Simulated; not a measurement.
LiPd, DFT, LDA, all-electron PAW with datasets made for the crystal, scalar-relativistic, run on 1 thread of Arm Neoverse V2 on a shared host.

The geometry is COD entry 1538004, unchecked; take it as a test cell.

Command: `dft run input.yaml --threads 1 --pin off --max-ram 3072MiB --backend cpu --events-out ev --progress --plain --runs-dir out`

```yaml
crystal:
  lattice:
    - [2.986, 0.0, 0.0]
    - [0.0, 2.986, 0.0]
    - [0.0, 0.0, 2.986]
  atoms:
    - { symbol: Li, position: [0.0, 0.0, 0.0] }
    - { symbol: Pd, position: [0.5, 0.5, 0.5] }
kpoints:
  mp_grid: { grid: [12, 12, 12] }
  band_path:
    path:
      - [0.0, 0.0, 0.0]
      - [0.0, 0.5, 0.0]
      - [0.5, 0.5, 0.0]
      - [0.0, 0.0, 0.0]
      - [0.5, 0.5, 0.5]
      - [0.0, 0.5, 0.0]
      - [0.5, 0.5, 0.5]
      - [0.5, 0.5, 0.0]
    npoints: 8
scf:
  occupations: { method: fermi_dirac, width: 0.03 }
hamiltonian:
  xc: lda
  pseudopotentials: { kind: all_electron, datasets: crystal }
output:
  forces: true
  stress: true
  eigenvalues: true
  efg: { contact_densities: true }
```

How large is the problem that the program sets up?

84 irreducible k-points, 251 plane waves at Γ, 15 bands.

Estimate the wall time and the peak memory.

9.4 s of wall time for 9 SCF iterations, with a peak of 0.43 GiB. Times on shared machines scatter by tens of per cent.

And the same cell and mesh by LAPW (all electrons), asked for forces, stress, eigenvalues, populations, dos and the same band path, on the same hardware?

20 s, peak memory 0.39 GiB.

And the same cell and mesh by PAW with the default files, asked for forces, stress, eigenvalues, efg, populations, bader, dos, write_density, write_potential, elf and the same band path, on the same hardware?

9.6 s, peak memory 0.33 GiB.
